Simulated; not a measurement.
# LiVO2: magnetic order and moments

One table from this session's results is given with a row withheld; the runs are named, their logs left out.

Computed with an electronic-structure code (DFT PBE, scalar-relativistic, plane waves, PAW, unless a step's input says otherwise).

1 further run of the same task is left out (it didn't finish). Runs told in other sessions of the task aren't counted.

## Starting point

It takes space group R-3m (No. 166, trigonal). The conventional cell has a = 2.837 Å, b = 2.837 Å, c = 14.773 Å, α = 90.00°, β = 90.00°, γ = 120.00°. Li (site symmetry -3m) is surrounded by 6 O at 2.12 Å. V (site symmetry -3m) has 6 O at 1.98 Å in its first shell of neighbours. O (site symmetry 3m) is surrounded by 3 V at 1.98 Å and 3 Li at 2.12 Å.

Structure file:

```
Li V O
1.0
     1.41865    0.81906    4.92447
    -1.41865    0.81906    4.92447
     0.00000   -1.63812    4.92447
Li V O
1 1 2
Direct
  0.00000 0.00000 0.00000
  0.50000 0.50000 0.50000
  0.24180 0.24180 0.24180
  0.75820 0.75820 0.75820
```

Source of the structure: the Crystallography Open Database. It is taken as it stands there.

The first run:

File input.yaml:

```yaml
crystal:
  lattice:
    - [1.4186513254, 0.8190587246, 4.92447]
    - [-1.4186513254, 0.8190587246, 4.92447]
    - [0.0, -1.6381174492, 4.92447]
  atoms:
    - { symbol: Li, position: [0.0, 0.0, 0.0] }
    - { symbol: V, position: [0.5, 0.5, 0.5], spin: 2.0 }
    - { symbol: O, position: [0.2418, 0.2418, 0.2418] }
    - { symbol: O, position: [0.7582, 0.7582, 0.7582] }
basis:
  ecutwfc: 420
kpoints:
  mp_grid: { grid: [6, 6, 6] }
hamiltonian:
  xc: pbe
scf:
  occupations: { method: gaussian, width: 0.1 }
output:
  forces: true
  stress: true
  eigenvalues: true
  populations: true
magnetization:
  spin_polarized: true
```

Run with:

```sh
$ dft run input.yaml --threads 1 --pin off --max-ram 2560MiB --backend cpu --events-out ev --progress --plain --runs-dir out
```

Steps of the session up to this table: Quick check of gap, pressure and forces; The base run; Start: no spin polarisation; Start: ferromagnetic; Start: large parallel starting moments; Magnetic start: antiferromagnetic, doubled cell, propagation vector (0, 0, 1/2); Magnetic start: antiferromagnetic, doubled cell, propagation vector (0, 1/2, 1/2); Magnetic start: antiferromagnetic, doubled cell, propagation vector (1/2, 1/2, 1/2); Magnetic start: small parallel starting moments.

One of the session's tables, all rows but one given; the rest of the session is left out.

It belongs to the step «Which state is lowest». 

```
                                                              start  energy above the lowest (meV/atom)  pressure (GPa)
  antiferromagnetic, doubled cell, propagation vector (0, 1/2, 1/2)                                0.00            10.8
    antiferromagnetic, doubled cell, propagation vector (0, 0, 1/2)                                0.09            10.8
                                                      ferromagnetic                                24.5            10.4
                                    large parallel starting moments                                24.5            10.4
                                    small parallel starting moments                                24.5            10.4
antiferromagnetic, doubled cell, propagation vector (1/2, 1/2, 1/2)                                   ?               ?
                                                            no spin                                28.0             6.2
```

Estimate the missing values for antiferromagnetic, doubled cell, propagation vector (1/2, 1/2, 1/2).

The run gave: energy above the lowest (meV/atom): 24.9; pressure (GPa): 10.0. In the column «energy above the lowest (meV/atom)» it lies between small parallel starting moments (24.5) and no spin (28.0).

Limits of these values: Warnings in the runs' records: spin hold released.

Cost: 9 of the runs behind this (PBE single point; inputs of 4 to 8 atoms) needed 4.7 s to 7.2 min of wall time each (median 63 s), on one thread of Intel Xeon at 2.6 GHz (Ice Lake). The hosts were shared, and the program was a development build.
